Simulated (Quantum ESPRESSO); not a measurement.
Crystal: LuBi.

```
Bi Lu
1.0
     0.00000    3.10197    3.10197
     3.10197    0.00000    3.10197
     3.10197    3.10197    0.00000
Bi Lu
1 1
Direct
  0.00000 0.00000 0.00000
  0.50000 0.50000 0.50000
```

The cell comes from a database or a generator and needn't be the stable form of this composition.

* Program: Quantum ESPRESSO 7.5
* Task: single point
* Functional: PBE
* Potentials or basis: SSSP 1.3 efficiency PBE
* Cutoff: 748 eV
* Density cutoff: 5987 eV
* k mesh: 8 × 8 × 8
* Occupations: fermi-dirac, width 0.05 eV
* Spin: no spin polarisation

On this cell: pressure 0.7 GPa; largest force zero by symmetry; band gap on the k mesh none (metal or under the smearing width).

The same run follows on a disturbed copy (atoms moved at random, drawn with an rms of 0.05 Å):

```
CELL_PARAMETERS angstrom
0.00000 3.10197 3.10197
3.10197 0.00000 3.10197
3.10197 3.10197 0.00000
ATOMIC_POSITIONS crystal
Bi 0.01135 0.99425 0.99704
Lu 0.50990 0.50684 0.49085
```

Question: What does the disturbed cell give?

Answer: The energy (extrapolated to zero smearing) moves by +2.5 meV/atom; pressure 0.7 GPa; largest force 0.213 eV/Å; band gap on the k mesh none (metal or under the smearing width).

Forces on the atoms (eV/Å):
```
Bi   0.091 -0.109  0.159
Lu  -0.091  0.109 -0.159
```

Caveats: spin-orbit coupling is left out, which moves the levels of the heavy elements.

Time and hardware: of two timed runs behind this (PBE single point; inputs of 2 atoms), the shorter took 99 s of wall time and the longer 7.5 min, on one thread of Arm Neoverse V2. Launch command of the longer: `OMP_NUM_THREADS=1 pw.x -in pw.in > pw.out`. The hosts were shared with other jobs.
